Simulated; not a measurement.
Runs of the program on HgS. Symmetry: F-43m, No. 216, cubic system. Conventional cell: a = 5.852 Å, b = 5.852 Å, c = 5.852 Å, α = 90.00°, β = 90.00°, γ = 90.00°. Hg (site symmetry -43m) has 4 S at 2.53 Å as nearest neighbours. S (site symmetry -43m) is surrounded by 4 Hg at 2.53 Å. Measurements of this composition are mostly on another form, of space group No. 152.

```tsv
task	level	potentials or basis	spin	cell	k mesh	cutoff (eV)	smearing	basis error allowed	mesh quality	gap on the mesh (eV)	pressure (GPa)
single point	PBE	all-electron LAPW, scalar-relativistic	off	as given	4 × 4 × 4	229	fermi-dirac 0.02 eV	0.002 eV/atom	coarse	none	4.6
phonons	PBE	all-electron LAPW, scalar-relativistic	off	as given	6 × 6 × 6	267	fermi-dirac 0.05 eV	0.001 eV/atom	coarse	none	-
single point	PBE	all-electron LAPW, scalar-relativistic	off	as given	8 × 8 × 8	249	gaussian 0.016 eV	0.001 eV/atom	not flagged	none	4.3
density of states	LDA	all-electron LAPW, relativistic spinors	SOC, no magnetisation	as given	6 × 6 × 6	249	gaussian 0.01 eV	0.001 eV/atom	not flagged	(b)	-2.0
relaxation of cell and atoms	RPBE+D4	all-electron LAPW, scalar-relativistic	off	relaxed	8 × 8 × 8	-	fermi-dirac 0.05 eV	0.001 eV/atom	not flagged	-	0.0
single point	PBE	all-electron LAPW, scalar-relativistic	off	as given	8 × 8 × 8	249	gaussian 0.023 eV	0.001 eV/atom	not flagged	none	4.3
band structure	BLYP	all-electron LAPW, scalar-relativistic	off	as given	8 × 8 × 8	249	fermi-dirac 0.05 eV	0.001 eV/atom	not flagged	-	(a)
band structure	revPBE	all-electron LAPW, scalar-relativistic	off	as given	8 × 8 × 8	249	fermi-dirac 0.05 eV	0.001 eV/atom	not flagged	-	5.9
```

Question: Fill in the values left out.

Answer: (a) 8.4; (b) 0.11.

Caveats: some runs use coarse meshes; the k mesh is thin for a metal, which can move the energy by tens of meV per atom (some runs); spin-orbit coupling is left out, which moves the levels of the heavy elements (some runs); a metal's response needs a denser mesh (some runs).

A k mesh can miss the band edges, and rows without SOC leave out spin-orbit coupling on Hg.

A gap of «none» marks a metal or a gap under the smearing width.

The runs don't all hold the same shells in valence.

Time and hardware: 8 timed runs behind this took 8.5 to 98 s of wall time each (median 37 s), on one thread of Intel Xeon at 2.5 GHz (Skylake/Cascade Lake). Among them: PBE single point (3 runs, 2 atoms), 8.5 to 29 s each; revPBE band structure (2 atoms), 35 s; BLYP band structure (2 atoms), 38 s; RPBE+D4 cell relaxation (2 atoms), 65 s; PBE phonon run, 98 s. Launch command: `dft run input.yaml --threads 1 --pin off --max-ram 3072MiB --backend cpu --events-out ev --progress --plain --runs-dir out`. This isn't a like-for-like benchmark. The hosts were shared with other jobs. The program was a development build.
